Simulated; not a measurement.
Crystal: FeI2.

```
I Fe
1.0
     4.04000    0.00000    0.00000
    -2.02000    3.49874    0.00000
     0.00000    0.00000    6.75000
I Fe
2 1
Direct
  0.66667 0.33333 0.75000
  0.33333 0.66667 0.25000
  0.00000 0.00000 0.00000
```

```yaml
Program: an electronic-structure code
Task: relaxation of cell and atoms
Functional: LDA
Potentials_or_basis: built-in PAW
Cutoff: "420 eV (not typed: the program's choice for these potentials)"
k_mesh: 8 × 8 × 4
Occupations: fermi-dirac, width 0.05 eV
Spin: collinear spin, ferromagnetic start
Starting_moments: "[0.0, 0.0, 3.0] μB"
```

At the start: volume 31.80 Å³/atom.

Question: How do energy, volume and symmetry change on relaxing?

Answer: It ends after 6 steps and the volume is 27.92 Å³/atom (-12.2 %); space group P-3m1 (No. 164, to 0.05 Å); moment 3.92 μB per cell.

Step by step:
```csv
step,energy change (eV),largest force (eV/Å),volume (Å³)
1,0.0000,0.8774,95.41
2,-0.1977,0.6357,87.49
3,-0.2669,0.0893,82.97
4,-0.2683,0.0012,83.91
5,-0.2683,0.0004,83.76
6,-0.2658,0.0005,83.76
```

Final structure:
```cif
data_structure
_symmetry_space_group_name_H-M 'P 1'
_symmetry_Int_Tables_number 1
_cell_length_a 3.8374
_cell_length_b 3.8374
_cell_length_c 6.5679
_cell_angle_alpha 90.000
_cell_angle_beta 90.000
_cell_angle_gamma 120.000
_cell_volume 83.76
loop_
_atom_site_label
_atom_site_type_symbol
_atom_site_fract_x
_atom_site_fract_y
_atom_site_fract_z
_atom_site_occupancy
I1 I 0.66667 0.33333 0.75767 1
I2 I 0.33333 0.66667 0.24233 1
Fe1 Fe 0.00000 0.00000 0.00000 1
```

Caveat: the plane-wave basis is chosen anew once the cell has moved, so the energies of steps on either side of that aren't comparable; the volume moved by -12 % from the deposited cell, more than functionals usually miss; the PAW data sets come from PBE, with cores solved anew for the run's functional, which leaves a small shift of forces and pressure.

Timing: the LDA cell relaxation behind this (3 atoms in its input) took 24 s of wall time on 2 threads of Intel Xeon 6975P-C (Granite Rapids), with a peak memory of 0.53 GiB. Command: `dft run input.yaml --threads 2 --pin off --max-ram 5632MiB --backend cpu --events-out ev --progress --plain --runs-dir out`. The host was shared with other jobs. The program was a development build.
